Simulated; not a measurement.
**YOF: strain energy, fitted**

YOF, P4/nmm, a = 3.811 Å, c = 5.421 Å. The structure is a Materials Project entry; whether it is the stable form wasn't checked. The program: PBEsol, PAW, 420 eV, Γ-centred 6×6×4 mesh on 6 atoms, Gaussian smearing 0.02 eV; no spin polarisation. Series: biaxial strain in the a-b plane, c and atoms relaxed; x is the strain in per cent. y is the free energy over the unstrained cell, V0 = 13.122 Å³/atom.

| x (%) | y (meV/atom) |
| --- | --- |
| -3.0 | 24.61 |
| -2.0 | 10.73 |
| -1.0 | 2.61 |
| 0.0 | 0.00 |
| 1.0 | 2.54 |
| 2.0 | ? |
| 3.0 | 22.33 |

**Question.** Fit y = c2 x² + c3 x³ to the other rows, turn c2 into a modulus, and predict the missing energy.

**Answer.** Least squares on the rows shown. y = 2.6066 x² − 0.042034 x³. In eV per unit strain² c2 is 26.07; M is the biaxial modulus (E = M V0 ε²): 26.07 × 160.2 / (13.122) = 318 GPa. At x = 2.0 the fit asked for gives 10.09 meV/atom. The run gave 10.12 meV/atom, so the fit is 0.03 meV/atom too low, within twice the rms miss on the fitted rows (0.03 meV/atom).

Time and hardware: 14 of the runs behind this (inputs of 6 atoms) took 5.8 to 28 s of wall time each (median 18 s), on one thread of Intel Xeon at 2.7 GHz. The hosts were shared with other jobs. The program was a development build.
